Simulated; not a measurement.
**Mo2SeS3 (P3m1) from LDA to hybrids**

All numbers come from an electronic-structure code. The values are computed, non-magnetic, and not measurements.

The cell is Mo2SeS3 (P3m1) from a database of computed structures; cell and atoms were relaxed with r2SCAN+rVV10. It is trigonal, P3m1 (No. 156); conventional cell a = 3.205 Å, c = 12.596 Å, 18.67 Å³ an atom. Mo has 6 S at 2.41 Å; Mo has 3 S at 2.40 Å and 3 Se at 2.52 Å; Se has 3 Mo at 2.52 Å; S has 3 Mo at 2.41 Å; S has 3 Mo at 2.40 Å.

```
Mo Se S
1.0
     3.20482    0.00000    0.00000
    -1.60241    2.77546    0.00000
     0.00000    0.00000   12.59609
Mo Se S
2 1 3
Cartesian
  0.0000 1.8503 9.4125
  0.0000 0.0000 3.2412
  0.0000 1.8503 1.5374
  0.0000 0.0000 10.9576
  0.0000 0.0000 7.8659
  0.0000 1.8503 4.7737
```

Relaxed lattice by functional, symmetry kept:

| functional | k mesh | a (Å) | c (Å) | volume (Å³/atom) |
| --- | --- | --- | --- | --- |
| PBE-D3(BJ) | 12×12×2 | 3.180 | 12.245 | 17.87 |
| r2SCAN+rVV10 | 12×12×2 | 3.205 | 12.596 | 18.67 |
| PBE-D4 | 12×12×2 | 3.184 | 12.317 | 18.02 |

On this one geometry the levels give:
```
   level       k mesh  gap (eV)      kind  edges  least direct gap (eV)        rough cost
     LDA      12×12×2      0.73  indirect  Γ → K                   1.24   22 core-seconds
     PBE      12×12×2      0.75  indirect  Γ → K                   1.22   40 core-seconds
 PBE+SOC      12×12×2      0.74  indirect  Γ → K                   1.14  2.4 core-minutes
  r2SCAN      12×12×2      0.81  indirect  Γ → K                   1.32   50 core-seconds
   HSE06        6×6×2      1.17  indirect  Γ → K                   1.63    5 core-minutes
DDH-PBE0        6×6×2      1.08  indirect  Γ → K                   1.56   10 core-minutes
    PBE0        6×6×2      1.82  indirect  Γ → K                   2.28    5 core-minutes
 LC-ωPBE  6×6×2 alone      4.95  indirect  Γ → K                   5.32    4 core-minutes
```
PBE, PBE+SOC: smearing of 0.02 eV; the others have fixed occupations.
Wave cutoffs: 420 eV, 500 eV (r2SCAN).
A mesh marked alone had no extra points solved.
Costs come from shared machines and give only the order; PBE's includes the band path. The runs had 4 threads of Arm Neoverse V1, with other jobs on the host.

With HSE06 the valence top lies at Γ and the conduction bottom at K, 1.17 eV higher; the smallest vertical gap, at K, is 1.63 eV. Spin-orbit coupling changes the PBE gap by -0.008 eV, to 0.74 eV.

r2SCAN covers 14 % of the step from PBE to HSE06, while HSE06 needs about 7 times r2SCAN's rough cost (on a coarser mesh). For gaps to 0.1 eV, spin-orbit coupling (up to 0.085 eV on PBE's least or direct gap) is at the margin. All these functionals give a gap of the same kind, indirect.

r2SCAN (ground state on 9×9×2): The clamped-ion dielectric constant comes out as 15.14 along x and y, 6.05 along z. Born charges, averaged over directions: Mo -1.06 to -0.75, Se +0.73, S +0.32 to +0.40 e. PBE (ground state on 9×9×2): The clamped-ion dielectric constant comes out as 15.65 along x and y, 6.42 along z. Born charges, averaged over directions: Mo -1.20 to -0.87, Se +0.81, S +0.38 to +0.47 e.

Only the levels marked +SOC include spin-orbit coupling.
